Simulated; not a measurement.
## Two inputs for PbF₂

Cell: a structure deposited in the COD, its atoms then relaxed with PBE in this cell.

Space group Pnma (No. 62); a = 6.4269, b = 3.8910, c = 7.6357 Å.

```csv
site,Wyckoff,site symmetry,x,y,z
Pb,4c,.m.,0.7447,0.7500,0.1063
F5,4c,.m.,0.1409,0.7500,0.0667
F9,4c,.m.,0.5260,0.7500,0.8430
```

One atom of each set is listed.

Reference run. Method: Kohn–Sham DFT, PBE, plane waves and PAW, scalar-relativistic, 420 eV cutoff, Γ-centred 3×5×3 k-points, Fermi–Dirac smearing 0.02 eV.

(1) The input is changed as follows: `scf.occupations.width`: 0.02 → 0.01; `scf.mixing.algorithm`: not typed → broyden; `scf.mixing.beta`: not typed → 0.2; `kpoints.mp_grid.grid`: [3, 5, 3] → [2, 2, 2]. What happens to V_zz (10²¹ V/m²) and η?

## Answers

(1) 

```tsv
site	V_zz reference	η reference	V_zz changed	η changed
Pb	-3.96	0.59	-3.95	0.62
F5	-1.87	0.54	1.92	0.96
F9	-0.94	0.98	1.12	0.20
```

The largest change of V_zz along a kept axis is on Pb, from -3.96 to -3.95. The whole tensor moves most on F5, by 0.50 along its most changed direction. On F5, F9 the largest principal value lies along another axis in the second run, so the two V_zz can't be compared directly. In the changed run the k-mesh is coarser than the standard one, so its values aren't converged ones.

On the reference run: Spin–orbit coupling is left out, which by the program's warning shifts gradients at and beside heavy atoms such as Pb by some per cent, and by up to a factor of two.

Run times: of two timed runs behind this (inputs of 12 atoms), the shorter needed 9.9 s of wall time and the longer 53 s, on one thread of Arm Neoverse V1. Launch command: `dft run input.yaml --threads 1 --pin off --max-ram 3072MiB --backend cpu --events-out ev --progress --plain --runs-dir out`. The hosts were shared with other jobs. The program was a development build.
